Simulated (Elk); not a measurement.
## Ac in Elk: convergence with k mesh

Input of the first run (k mesh 2 × 2 × 2); the others differ in this setting and in those tied to it:

The input elk.in:

```
tasks
  0

xctype
  20

rgkmax
  8.0

gmaxvr
  14.0

lmaxapw
  9

lmaxo
  8

nrmtscf
  1.5

nempty
  8

epspot
  1e-06

epsengy
  1e-05

maxscl
  120

stype
  3

swidth
  0.001837466

tforce
  .true.

sppath
  './'

avec
  0.00000000000 5.01816772394 5.01816772394
  5.01816772394 0.00000000000 5.01816772394
  5.01816772394 5.01816772394 0.00000000000

atoms
  1
  'Ac.in'
  1
  0.0000000000 0.0000000000 0.0000000000   0.000 0.000 0.000

ngridk
  2 2 2
```

File Ac.in:

```
 'Ac'                                       : spsymb
 'actinium'                                 : spname
  -89.0000                                  : spzn
   413795.6864                              : spmass
  0.212000E-06    3.0000    62.2472    800    : rminsp, rmt, rmaxsp, nrmt
  26                                        : nstsp
   1   0   1   2.00000  T                   : nsp, lsp, ksp, occsp, spcore
   2   0   1   2.00000  T
   2   1   1   2.00000  T
   2   1   2   4.00000  T
   3   0   1   2.00000  T
   3   1   1   2.00000  T
   3   1   2   4.00000  T
   3   2   2   4.00000  T
   3   2   3   6.00000  T
   4   0   1   2.00000  T
   4   1   1   2.00000  T
   4   1   2   4.00000  T
   4   2   2   4.00000  T
   4   2   3   6.00000  T
   4   3   3   6.00000  T
   4   3   4   8.00000  T
   5   0   1   2.00000  T
   5   1   1   2.00000  T
   5   1   2   4.00000  T
   5   2   2   4.00000  F
   5   2   3   6.00000  F
   6   0   1   2.00000  F
   6   1   1   2.00000  F
   6   1   2   4.00000  F
   6   2   2   1.00000  F
   7   0   1   2.00000  F
   1                                        : apword
    0.1500   0  F                           : apwe0, apwdm, apwve
   0                                        : nlx
  7    : nlorb
   0   2                                    : lorbl, lorbord
    0.1500   0  F                           : lorbe0, lorbdm, lorbve
    0.1500   1  F
   1   2                                    : lorbl, lorbord
    0.1500   0  F                           : lorbe0, lorbdm, lorbve
    0.1500   1  F
   2   2                                    : lorbl, lorbord
    0.1500   0  F                           : lorbe0, lorbdm, lorbve
    0.1500   1  F
   2   2                                    : lorbl, lorbord
    0.1500   0  F                           : lorbe0, lorbdm, lorbve
   -2.8323   0  T
   0   2                                    : lorbl, lorbord
    0.1500   0  F                           : lorbe0, lorbdm, lorbve
   -1.4862   0  T
   1   2                                    : lorbl, lorbord
    0.1500   0  F                           : lorbe0, lorbdm, lorbve
   -0.6749   0  T
   3   2
    0.5000   0  F
    0.5000   1  F
```

Potentials or basis: APW+lo.

Launch:

```bash
$ OMP_NUM_THREADS=2 elk
```

Hardware: 2 threads of Intel(R) Xeon(R) Platinum 8488C (Sapphire Rapids), on a shared host.

```
      k mesh  energy less the tightest run, at zero smearing (meV/atom)  SCF cycles  CPU time (s)  peak memory (GiB)
   2 × 2 × 2                                                   -2265.11          17             8               0.08
   3 × 3 × 3                                                    -297.48          17           8.4               0.08
   4 × 4 × 4                                                     124.40          17           9.6               0.08
   6 × 6 × 6                                                       2.12          17            10               0.08
   7 × 7 × 7                                                     -42.92          17            11               0.09
   9 × 9 × 9                                                       7.70          17            16               0.08
11 × 11 × 11                                                       6.06          17            21               0.08
13 × 13 × 13                                                       0.00          17            28               0.08
```

Not settled before the last step: the energy (to 1 meV/atom). Meshes of other sizes hit other points, so gaps and Fermi surfaces needn't settle smoothly. The tightest run that finished is the yardstick and may itself not be fully converged.

Caveat, for the tightest run too: spin-orbit coupling is left out, which moves the levels of the heavy elements.
